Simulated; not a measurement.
The system is WO3.

```xyz
4
Lattice="3.8062 0.0000 0.0000 0.0000 3.8062 0.0000 0.0000 0.0000 3.8062" Properties=species:S:1:pos:R:3 pbc="T T T"
W     0.0000    0.0000    0.0000
O     1.9031    0.0000    0.0000
O     0.0000    1.9031    0.0000
O     0.0000    0.0000    1.9031
```

The cell comes from a database or a generator and needn't be the stable form of this composition.

Base run:

| Item | Value |
| --- | --- |
| Program | unnamed code |
| Functional | HSEsol |
| Potentials or basis | built-in PAW |
| Cutoff | 420 eV (not typed: the program's choice for these potentials) |
| k mesh | 4 × 4 × 4 |
| Occupations | fermi-dirac, width 0.05 eV |
| Spin | no spin polarisation |

Its results: band gap on the k mesh 1.59 eV, indirect (least direct gap 2.70 eV); pressure -8.2 GPa.

Q: After a change of settings the same cell gave: band gap on the k mesh 1.44 eV, indirect (least direct gap 2.56 eV); pressure -4.4 GPa. Which change was it?
A. functional from HSEsol to HSE06
B. functional from HSEsol to B3LYP
C. functional from HSEsol to HSE03

A: C.

Caveats: spin-orbit coupling is left out, which moves the levels of the heavy elements; the PAW data sets come from PBE, with cores solved anew for the run's functional, which leaves a small shift of forces and pressure; the thresholds are loose for stress.

Time and hardware: 5 timed runs behind this (inputs of 4 atoms) took 24 to 71 s of wall time each (median 54 s), on one NVIDIA H100 GPU, with 2 threads of AMD EPYC 7R13 (Zen 3). Among them: HSE03 band structure, 50 s; HSEsol band structure, 54 s; B3LYP band structure, 66 s; HSE06 band structure, 71 s. The times give a sense of scale, and aren't a controlled comparison. The hosts were shared, and the program was a development build.
